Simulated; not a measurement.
# Sr2CaWO6: the band gap up the ladder of functionals

An exercise on one series of results from a longer session: the logs are not shown, and one member is left open.

Code: an electronic-structure code. PAW datasets, plane waves. Spin-unpolarised throughout; all numbers are computed.

## Starting point

The cell was relaxed beforehand with r2SCAN.

It is monoclinic, P2_1/c (No. 14); a = 5.761 Å, b = 5.874 Å, c = 10.000 Å, β = 125.0° in the conventional setting, 13.86 Å³ an atom. Around Sr lie 7 O at 2.50–2.87 Å; around Ca lie 6 O at 2.29–2.31 Å; around W lie 6 O at 1.92–1.93 Å; around O lie 1 W at 1.92 Å and 1 Ca at 2.29 Å and 2 Sr at 2.50–2.59 Å; around O lie 1 W at 1.93 Å and 1 Ca at 2.29 Å and 3 Sr at 2.53–2.87 Å.

Coordinates:

```cif
data_structure
_symmetry_space_group_name_H-M 'P 1'
_symmetry_Int_Tables_number 1
_cell_length_a 5.7607
_cell_length_b 5.8744
_cell_length_c 10.0003
_cell_angle_alpha 90.000
_cell_angle_beta 125.008
_cell_angle_gamma 90.000
_cell_volume 277.19
loop_
_atom_site_label
_atom_site_type_symbol
_atom_site_fract_x
_atom_site_fract_y
_atom_site_fract_z
_atom_site_occupancy
Sr1 Sr 0.24196 0.95741 0.75135 1
Sr2 Sr 0.24196 0.54259 0.25135 1
Sr3 Sr 0.75804 0.04259 0.24865 1
Sr4 Sr 0.75804 0.45741 0.74865 1
Ca1 Ca 0.50000 0.50000 0.00000 1
Ca2 Ca 0.50000 0.00000 0.50000 1
W1 W 0.00000 0.50000 0.50000 1
W2 W 0.00000 0.00000 0.00000 1
O1 O 0.69083 0.47300 0.27326 1
O2 O 0.69083 0.02700 0.77326 1
O3 O 0.30917 0.52700 0.72674 1
O4 O 0.30917 0.97300 0.22674 1
O5 O 0.77163 0.68747 0.53995 1
O6 O 0.77163 0.81253 0.03995 1
O7 O 0.22837 0.31253 0.46005 1
O8 O 0.22837 0.18747 0.96005 1
O9 O 0.86426 0.23240 0.54754 1
O10 O 0.86426 0.26760 0.04754 1
O11 O 0.13574 0.76760 0.45246 1
O12 O 0.13574 0.73240 0.95246 1
```

The first run:

input.yaml

```yaml
crystal:
  lattice:
    - [5.7606538149, 0.0, -0.004449131]
    - [0.0, 5.8744425261, 0.0]
    - [-5.7307113665, 0.0, 8.1954648386]
  atoms:
    - { symbol: Sr, position: [0.2419612529, 0.9574117457, 0.7513543815] }
    - { symbol: Sr, position: [0.2419612529, 0.5425882543, 0.2513543815] }
    - { symbol: Sr, position: [0.7580387471, 0.0425882543, 0.2486456185] }
    - { symbol: Sr, position: [0.7580387471, 0.4574117457, 0.7486456185] }
    - { symbol: Ca, position: [0.5, 0.5, 0.0] }
    - { symbol: Ca, position: [0.5, 0.0, 0.5] }
    - { symbol: W, position: [0.0, 0.5, 0.5] }
    - { symbol: W, position: [0.0, 0.0, 0.0] }
    - { symbol: O, position: [0.6908291899, 0.472999454, 0.2732612251] }
    - { symbol: O, position: [0.6908291899, 0.027000546, 0.7732612251] }
    - { symbol: O, position: [0.3091708101, 0.527000546, 0.7267387749] }
    - { symbol: O, position: [0.3091708101, 0.972999454, 0.2267387749] }
    - { symbol: O, position: [0.7716261797, 0.6874666901, 0.5399481302] }
    - { symbol: O, position: [0.7716261797, 0.8125333099, 0.0399481302] }
    - { symbol: O, position: [0.2283738203, 0.3125333099, 0.4600518698] }
    - { symbol: O, position: [0.2283738203, 0.1874666901, 0.9600518698] }
    - { symbol: O, position: [0.8642619815, 0.2324000344, 0.5475437693] }
    - { symbol: O, position: [0.8642619815, 0.2675999656, 0.0475437693] }
    - { symbol: O, position: [0.1357380185, 0.7675999656, 0.4524562307] }
    - { symbol: O, position: [0.1357380185, 0.7324000344, 0.9524562307] }
kpoints:
  mp_grid: { grid: [6, 4, 4] }
  band_path:
    path:
      - [0.0, 0.0, 0.0]
      - [-4.318991461475e-37, 0.5, 2.432779608528e-18]
      - [8.187512092975e-20, 0.5, 0.5]
      - [4.736389391734e-20, -2.394517069709e-34, 0.5]
      - [0.0, 0.0, 0.0]
      - [-0.5, -2.341713457959e-20, 0.5]
      - [-0.5, 0.5, 0.5]
      - [-4.318991461475e-37, 0.5, 2.432779608528e-18]
      - [-0.5, 0.5, -1.025032452652e-16]
      - [-0.5, -2.341713457959e-20, -1.025032452652e-16]
      - [0.0, 0.0, 0.0]
    npoints: 10
hamiltonian:
  xc: pbe
scf:
  occupations: { method: fermi_dirac, width: 0.02 }
  n_extra_bands: 9
output:
  forces: true
  stress: true
  eigenvalues: true
```

Among the steps run: Band structure with PBE; r2SCAN at the same geometry; HSE06; PBE+SOC at the same geometry; PBE0.

One of the session's tables, all rows but one given; the rest of the session is left out.

| level | gap (eV) |
| --- | --- |
| PBE | 3.24 |
| r2SCAN | ? |
| HSE06 | 4.65 |
| PBE+SOC | 3.19 |
| PBE0 | 5.41 |

**Question.** Estimate the row for r2SCAN.

The run gave: gap (eV): 3.59. In the column «gap (eV)» it lies between PBE (3.24) and HSE06 (4.65).

Meshes: PBE 6×4×4, r2SCAN 6×4×4, HSE06 4×4×2, PBE+SOC 6×4×4, PBE0 4×4×2

PBE+SOC gives the least gap, 3.19 eV, and PBE0 the largest, 5.41 eV. PBE reaches 70 % of the HSE06 value, and r2SCAN 77 %. PBE0 lies 0.76 eV above HSE06, which differs from it by screening the long-range exchange.

Limits of these values: Warnings in the runs' records: stress scf threshold loose, stress exchange threshold loose.

Cost: 5 timed runs behind this (inputs of 20 atoms) took 12 s to 2.4 min of wall time each (median 24 s), on one NVIDIA H100 GPU, with 2 threads of AMD EPYC 7R13 (Zen 3). For example: PBE band structure, 12 s; r2SCAN single point, 19 s; PBE0 single point, 2.1 min; HSE06 single point, 2.4 min. This isn't a like-for-like benchmark. The hosts were shared with other jobs. The program was a development build.
